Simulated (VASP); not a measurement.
# Si (Fd-3m) in VASP: a series of runs

Runs on Si. Level: PBE. Tasks: single point.

Everything below comes from runs of VASP 6.6.1. Logs are shortened: lines on timing, memory, paths and dates and some standing lists are left out, and cuts for length are marked.

### 1 The undisturbed crystal

It takes space group Fd-3m (No. 227, cubic). The conventional cell has a = 5.444 Å, b = 5.444 Å, c = 5.444 Å, α = 90.00°, β = 90.00°, γ = 90.00°. Si (site symmetry -43m) is surrounded by 4 Si at 2.36 Å.

### 2 Single point, PBE (grid = ENCUT=350 dk=1.6 cell=3x3x2 ISMEAR=0 SIGMA=0.05 LREAL=Auto EDIFF=1e-06)

INCAR reads:

```
SYSTEM = Si
  PREC = Accurate
  ENCUT = 350
  EDIFF = 1E-6
  ISMEAR = 0
  SIGMA = 0.05
  LREAL = Auto
  LASPH = .TRUE.
  NELM = 120
  ALGO = Fast
  ISIF = 2
  LWAVE = .FALSE.
  LCHARG = .FALSE.
  GGA = PE
  NBANDS = 84
```

KPOINTS reads:

```
Automatic mesh
0
G
  1 1 1
  0 0 0
```

POSCAR reads:

```
Si
1.0
    0.0000000000      8.1655535595      8.1655535595
    8.1655535595      0.0000000000      8.1655535595
    5.4437023730      5.4437023730      0.0000000000
Si
36
Direct
    0.1666666667      0.1666666667      0.2500000000
    0.1666666667      0.1666666667      0.7500000000
    0.1666666667      0.5000000000      0.2500000000
    0.1666666667      0.5000000000      0.7500000000
    0.1666666667      0.8333333333      0.2500000000
    0.1666666667      0.8333333333      0.7500000000
    0.5000000000      0.1666666667      0.2500000000
    0.5000000000      0.1666666667      0.7500000000
    0.5000000000      0.5000000000      0.2500000000
    0.5000000000      0.5000000000      0.7500000000
    0.5000000000      0.8333333333      0.2500000000
    0.5000000000      0.8333333333      0.7500000000
    0.8333333333      0.1666666667      0.2500000000
    0.8333333333      0.1666666667      0.7500000000
    0.8333333333      0.5000000000      0.2500000000
    0.8333333333      0.5000000000      0.7500000000
    0.8333333333      0.8333333333      0.2500000000
    0.8333333333      0.8333333333      0.7500000000
    0.2500000000      0.2500000000      0.3750000000
    0.2500000000      0.2500000000      0.8750000000
    0.2500000000      0.5833333333      0.3750000000
    0.2500000000      0.5833333333      0.8750000000
    0.2500000000      0.9166666667      0.3750000000
    0.2500000000      0.9166666667      0.8750000000
    0.5833333333      0.2500000000      0.3750000000
    0.5833333333      0.2500000000      0.8750000000
    0.5833333333      0.5833333333      0.3750000000
    0.5833333333      0.5833333333      0.8750000000
    0.5833333333      0.9166666667      0.3750000000
    0.5833333333      0.9166666667      0.8750000000
    0.9166666667      0.2500000000      0.3750000000
    0.9166666667      0.2500000000      0.8750000000
    0.9166666667      0.5833333333      0.3750000000
    0.9166666667      0.5833333333      0.8750000000
    0.9166666667      0.9166666667      0.3750000000
    0.9166666667      0.9166666667      0.8750000000
```

Potentials or basis: VASP PAW PBE potentials, release 64 (Si).

The run is started by

```console
cat potpaw_PBE.64/Si/POTCAR > POTCAR
mpirun -np 1 vasp_std > vasp.out
```

OUTCAR:

```text
SYSTEM = Si
   PREC = Accurate
   ENCUT = 350
   EDIFF = 1E-6
   ISMEAR = 0
   LREAL = Auto
   LASPH = .TRUE.
   NELM = 120
   ISIF = 2
   GGA = PE

 Found      1 irreducible k-points:

 Following reciprocal coordinates:
            Coordinates               Weight
  0.000000  0.000000  0.000000      1.000000
   k-points           NKPTS =      1   k-points in BZ     NKDIM =      1   number of bands    NBANDS=     84
   number of dos      NEDOS =    301   number of ions     NIONS =     36
   total plane-waves  NPLWV = 235200
   dimension x,y,z NGX =    70 NGY =   70 NGZ =   48
   dimension x,y,z NGXF=   140 NGYF=  140 NGZF=   96
   ions per type =              36
   NGX,Y,Z   is equivalent  to a cutoff of  10.08, 10.08, 10.37 a.u.
   NGXF,Y,Z  is equivalent  to a cutoff of  20.15, 20.15, 20.73 a.u.
 SYSTEM =  Si
   PREC   = accura    normal or accurate (medium, high low for compatibility)
   ISTART =      0    job   : 0-new  1-cont  2-samecut
   ICHARG =      2    charge: 1-file 2-atom 10-const
   ISPIN  =      1    spin polarized calculation?
   LNONCOLLINEAR =      F non collinear calculations
   LSORBIT =      F    spin-orbit coupling
   LASPH  =      T    aspherical Exc in radial PAW
   ENCUT  =  350.0 eV  25.72 Ry    5.07 a.u.  17.62 17.62 11.74*2*pi/ulx,y,z
   NELM   =    120;   NELMIN=  2; NELMDL= -5     # of ELM steps
   EDIFF  = 0.1E-05   stopping-criterion for ELM
   LREAL  =      T    real-space projection
   EDIFFG = 0.1E-04   stopping-criterion for IOM
   NSW    =      0    number of steps for IOM
   IBRION =     -1    ionic relax: 0-MD 1-quasi-New 2-CG
   NFREE  =      0    steps in history (QN), initial steepest desc. (CG)
   ISIF   =      2    stress and relaxation
   ISYM   =      2    0-nonsym 1-usesym 2-fastsym
   POTIM  = 0.5000    time-step for ionic-motion
   TEBEG  =    0.0;   TEEND  =   0.0 temperature during run
   PSTRESS=    0.0 pullay stress
   NELECT =     144.0000    total number of electrons
   NUPDOWN=      -1.0000    fix difference up-down
   EMIN   =  10.00;   EMAX   =-10.00  energy-range for DOS
   EFERMI =   0.00;   METHOD = LEGACY
   ISMEAR =     0;   SIGMA  =   0.05  broadening in eV -4-tet -1-fermi 0-gaus
   EFERMI_NEDOS =   21; number of points for ismear=-14 and -15
   IALGO  =     68    algorithm
   IMIX   =      4    mixing-type and parameters
     AMIX     =   0.40;   BMIX     =  1.00
     AMIX_MAG =   1.60;   BMIX_MAG =  1.00
  volume/ion in A,a.u.               =      20.16       136.08
  Fermi-wavevector in a.u.,A,eV,Ry     =   0.954766  1.804247 12.402783  0.911579
  Thomas-Fermi vector in A             =   2.083543
   LORBIT       =      0    0 simple, 1 ext, 2 COOP (PROOUT), +10 PAW based schemes
   GGA     = PE    functional components
   LHFCALC =     F    Hartree Fock is set to
   AEXX    =    0.0000 exact exchange contribution
   IVDW    =     0    specifies the selected vdW correction
   LEPSILON=     F    determine dielectric tensor
   LRPA    =     F    only Hartree local field effects (RPA)
 non-spin polarized calculation
 RMM-DIIS sequential band-by-band and
 Gauss-broadening in eV      SIGMA  =   0.05
  energy-cutoff  :      350.00
  volume of cell :      725.93
 maximum number of plane-waves:     10855
 NGX is ok and might be reduce to    70
   NGX = 35   NGY = 35   NGZ = 23

 number of electron     143.9999994 magnetization

 Free energy of the ion-electron system (eV)
  ---------------------------------------------------
  ext. energy  EPLUGINS =         0.00000000
  ---------------------------------------------------
  free energy    TOTEN  =      -182.00678131 eV

  energy without entropy =     -182.00678131  energy(sigma->0) =     -182.00678131

 E-fermi :   6.1027     XC(G=0):  -9.3247

 val. band max:        5.8738669575   @ k =   0.0000   0.0000   0.0000
 cond. band min:       6.5523214099   @ k =   0.0000   0.0000   0.0000
 fundamental gap:      0.6784544524
 Fermi energy:         6.1027439917

 k-point     1 :       0.0000    0.0000    0.0000
  band No.  band energies     occupation
      1      -6.0753      2.00000
      2      -4.7068      2.00000
      3      -4.7068      2.00000
      4      -4.7068      2.00000
      5      -4.7068      2.00000
      6      -4.1794      2.00000
[... 76 lines left out ...]
     83       7.5666      0.00000
     84       7.5686      0.00000

------------------------ aborting loop because EDIFF is reached ----------------------------------------

  FORCE on cell =-STRESS in cart. coord.  units (eV):
  Direction    XX          YY          ZZ          XY          YZ          ZX
  --------------------------------------------------------------------------------------
  -------------------------------------------------------------------------------------
  Total       22.2169690     22.2169690     -4.0810461     14.5341610      3.6634553      3.6634552
  in kB       49.0342752     49.0342752     -9.0071304     32.0778253      8.0854806      8.0854806
  external PRESSURE =      29.6871400 kB  Pullay stress =       0.0000000 kB

 VOLUME and BASIS-vectors are now :
 -----------------------------------------------------------------------------
  energy-cutoff  :      350.00
  volume of cell :      725.93
      direct lattice vectors                 reciprocal lattice vectors
     0.000000000  8.165553559  8.165553559    -0.061232836  0.061232836  0.061232836
     8.165553559  0.000000000  8.165553559     0.061232836 -0.061232836  0.061232836
     5.443702373  5.443702373  0.000000000     0.091849254  0.091849254 -0.091849254

 POSITION                                       TOTAL-FORCE (eV/Angst)
 -----------------------------------------------------------------------------------
      2.72185      2.72185      2.72185        -0.005541     -0.005541     -0.143328
      5.44370      5.44370      2.72185        -0.005541     -0.005541     -0.143328
      5.44370      2.72185      5.44370        -0.005541     -0.005541     -0.143328
      8.16555      5.44370      5.44370        -0.005541     -0.005541     -0.143328
      8.16555      2.72185      8.16555        -0.005541     -0.005541     -0.143328
     10.88740      5.44370      8.16555        -0.005541     -0.005541     -0.143328
[... 28 lines left out ...]
      9.52648      9.52648     14.97018         0.005541      0.005541      0.143328
     12.24833     12.24833     14.97018         0.005541      0.005541      0.143328
 -----------------------------------------------------------------------------------
    total drift:                                0.000000      0.000000      0.000001

  FREE ENERGIE OF THE ION-ELECTRON SYSTEM (eV)
  ---------------------------------------------------
  free  energy   TOTEN  =      -182.0067813078 eV

  energy  without entropy=     -182.0067813078  energy(sigma->0) =     -182.00678131
```

stdout:

```text
POSCAR found type information on POSCAR Si
 POSCAR found :  1 types and      36 ions
 scaLAPACK will be used
 LDA part: xc-table for (Slater+PW92), standard interpolation
 POSCAR, INCAR and KPOINTS ok, starting setup
 FFT: planning ... GRIDC
 FFT: planning ... GRID_SOFT
 FFT: planning ... GRID
 WAVECAR not read
 entering main loop
```

Run time: 78 s. Hardware: 1 thread of Intel Xeon 6975P-C (Granite Rapids), shared host; peak memory 0.47 GiB.

These settings aren't checked as converged: the numbers below hold their error.

Results:

- Free energy: -182.0068 eV
- Pressure: 3.0 GPa
- Band gap on the k mesh: 0.68 eV

Caveat: the k mesh is coarse (spacing up to 1.00 Å⁻¹), so the values aren't converged; the result breaks the symmetry of the cell; an odd mesh through Γ misses points on the zone boundary, where band edges often lie; the run breaks the cell's symmetry a little.

### 3 Single point, PBE (grid = ENCUT=350 dk=0.6 cell=3x3x2 ISMEAR=0 SIGMA=0.05 LREAL=Auto EDIFF=1e-06)

INCAR is that of step 2.

KPOINTS reads:

```
Automatic mesh
0
G
  2 2 2
  0 0 0
```

POSCAR is that of step 2.

Potentials or basis: VASP PAW PBE potentials, release 64 (Si).

The run is started by

```console
cat potpaw_PBE.64/Si/POTCAR > POTCAR
mpirun -np 1 vasp_std > vasp.out
```

Wall time 6.8 min (1 thread of Intel Xeon 6975P-C (Granite Rapids), shared host); peak memory 0.54 GiB.

The run converged, but some of its settings lie outside the range that counts as converged, so its numbers aren't taken as properties of the crystal.

What came out:

| Property | Result |
| --- | --- |
| Free energy | -194.4264 eV |
| Pressure | 1.3 GPa |
| Band gap on the k mesh | 0.72 eV |

Caveat: the k mesh is coarse (spacing up to 0.50 Å⁻¹), so the values aren't converged; the result breaks the symmetry of the cell; the run breaks the cell's symmetry a little.

### 4 Single point, PBE (grid = ENCUT=300 dk=0.45 cell=3x3x2 ISMEAR=0 SIGMA=0.05 LREAL=Auto EDIFF=1e-06)

Edit INCAR of step 3 so:

```diff
@@ -2,3 +2,3 @@
   PREC = Accurate
-  ENCUT = 350
+  ENCUT = 300
   EDIFF = 1E-6
```

KPOINTS reads:

```
Automatic mesh
0
G
  2 2 3
  0 0 0
```

POSCAR is that of step 3.

The run is started by

```console
cat potpaw_PBE.64/Si/POTCAR > POTCAR
mpirun -np 1 vasp_std > vasp.out
```

Wall time 5.1 min (1 thread of Intel Xeon 6975P-C (Granite Rapids), shared host); peak memory 0.51 GiB.

The run converged, but some of its settings lie outside the range that counts as converged, so its numbers aren't taken as properties of the crystal.

Results:

```
Free energy            : -194.7333 eV
Pressure               : 1.2 GPa
Band gap on the k mesh : 0.73 eV
```

Caveat: the cutoff is under 1.25 times the usual one of these potentials, so pressure, stress and relaxed cells hold a basis-set (Pulay) error; an odd mesh through Γ misses points on the zone boundary, where band edges often lie.

### 5 Single point, PBE (grid = ENCUT=350 dk=0.45 cell=3x3x2 ISMEAR=0 SIGMA=0.05 LREAL=False EDIFF=1e-06)

Edit INCAR of step 4 so:

```diff
@@ -2,3 +2,3 @@
   PREC = Accurate
-  ENCUT = 300
+  ENCUT = 350
   EDIFF = 1E-6
@@ -6,3 +6,3 @@
   SIGMA = 0.05
-  LREAL = Auto
+  LREAL = .FALSE.
   LASPH = .TRUE.
```

KPOINTS is that of step 4.

POSCAR is that of step 4.

The run is started by

```console
cat potpaw_PBE.64/Si/POTCAR > POTCAR
mpirun -np 1 vasp_std > vasp.out
```

It took 3.9 min on 1 thread of Intel Xeon 6975P-C (Granite Rapids), shared host; peak memory 0.55 GiB.

The run converged, but some of its settings lie outside the range that counts as converged, so its numbers aren't taken as properties of the crystal.

Results:

- Free energy: -194.7938 eV
- Pressure: 1.3 GPa
- Band gap on the k mesh: 0.72 eV

Caveat: an odd mesh through Γ misses points on the zone boundary, where band edges often lie.
